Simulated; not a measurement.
A plane-wave DFT run (scalar-relativistic PAW potentials unless the input names others): input and command.

```yaml
crystal:
  lattice:
    - [-3.2583405807, 3.2654009258, 2.8138878318]
    - [3.2583405807, -3.2654009258, 2.8138878318]
    - [3.2583405807, 3.2654009258, -2.8138878318]
  atoms:
    - { symbol: Zr, position: [0.8351775588, 0.1647578443, 0.9999354031] }
    - { symbol: Zr, position: [0.1648224412, 0.8352421557, 6.45969e-05] }
    - { symbol: Zr, position: [0.3351775588, 0.3352421557, 0.6704197146] }
    - { symbol: Zr, position: [0.6648224412, 0.6647578443, 0.3295802854] }
    - { symbol: Rh, position: [0.25, 0.75, 0.5] }
    - { symbol: Rh, position: [0.75, 0.25, 0.5] }
basis:
  ecutwfc: 420
kpoints:
  mp_grid: { grid: [10, 10, 10] }
hamiltonian:
  xc: pbe
  pseudopotentials: { kind: nc }
scf:
  occupations: { method: gaussian, width: 0.1 }
  max_iter: 75
output:
  forces: true
  eigenvalues: true
  stress: true
magnetization:
  spin_polarized: true
  spin_orbit: true
```

```bash
dft run input.yaml --threads 1 --pin off --max-ram 2560MiB --backend cpu --events-out ev --progress --plain --runs-dir out
```

Task: What is wrong with this input?

Result: The program refuses it, because of spin-orbit coupling on scalar files and without noncollinear: true (magnetization: not typed → {"spin_polarized": true, "spin_orbit": true}; hamiltonian.pseudopotentials: not typed → {"kind": "nc"}). Without those keys it is accepted.

Abridged log:
```
Error: 2 input errors — fix all and re-run
  1. inconsistent input (magnetization.spin_orbit, magnetization.noncollinear): true requires noncollinear: true — spin–orbit coupling acts on 2-spinor wavefunctions; set both flags
  2. inconsistent input (magnetization.spin_orbit, hamiltonian.pseudopotentials.kind): true requires a fully-relativistic hamiltonian.pseudopotentials.kind (nc_fr or paw_fr), or kind: all_electron without datasets and paw, which then solves Dirac's equation on LAPW. paw_fr resolves this project's PAW files (source: dft) by j as it reads them
```